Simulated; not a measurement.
The system is LaP.

```
La P
1.0
     0.00000    3.01250    3.01250
     3.01250    0.00000    3.01250
     3.01250    3.01250    0.00000
La P
1 1
Direct
  0.00000 0.00000 0.00000
  0.50000 0.50000 0.50000
```

- Program: an electronic-structure code
- Task: single point
- Functional: PBEsol
- Potentials or basis: built-in PAW
- Cutoff: 420 eV (not typed: the program's choice for these potentials)
- k mesh: 8 × 8 × 8
- Occupations: fermi-dirac, width 0.05 eV
- Spin: no spin polarisation

On this cell: pressure -1.7 GPa; largest force zero by symmetry; band gap on the k mesh none (metal or under the smearing width).

The same run follows on a disturbed copy (atoms moved at random, drawn with an rms of 0.05 Å):

```
La P
1.0
     0.00000    3.01250    3.01250
     3.01250    0.00000    3.01250
     3.01250    3.01250    0.00000
La P
1 1
Direct
  0.01133 0.99369 0.99740
  0.48701 0.49990 0.50433
```

What does the disturbed cell give?

The energy (extrapolated to zero smearing) moves by +3.7 meV/atom; pressure -1.6 GPa; largest force 0.196 eV/Å; band gap on the k mesh none (metal or under the smearing width).

Forces in eV/Å, atoms in the order of the input:
```
La   0.090 -0.120 -0.126
P   -0.090  0.120  0.126
```

Stress tensor (GPa, compression positive):
```
-1.68  0.06  0.06
 0.06 -1.58 -0.07
 0.06 -0.07 -1.56
```

Caveats: the PAW data sets come from PBE, with cores solved anew for the run's functional, which leaves a small shift of forces and pressure.

Timing: of two timed runs behind this (PBEsol single point; inputs of 2 atoms), the shorter needed 1.4 s of wall time and the longer 14 s, on one thread of Intel Xeon at 2.3 GHz. Launch command: `dft run input.yaml --threads 1 --pin off --max-ram 3584MiB --backend cpu --events-out ev --progress --plain --runs-dir out`. The hosts were shared, and the program was a development build.
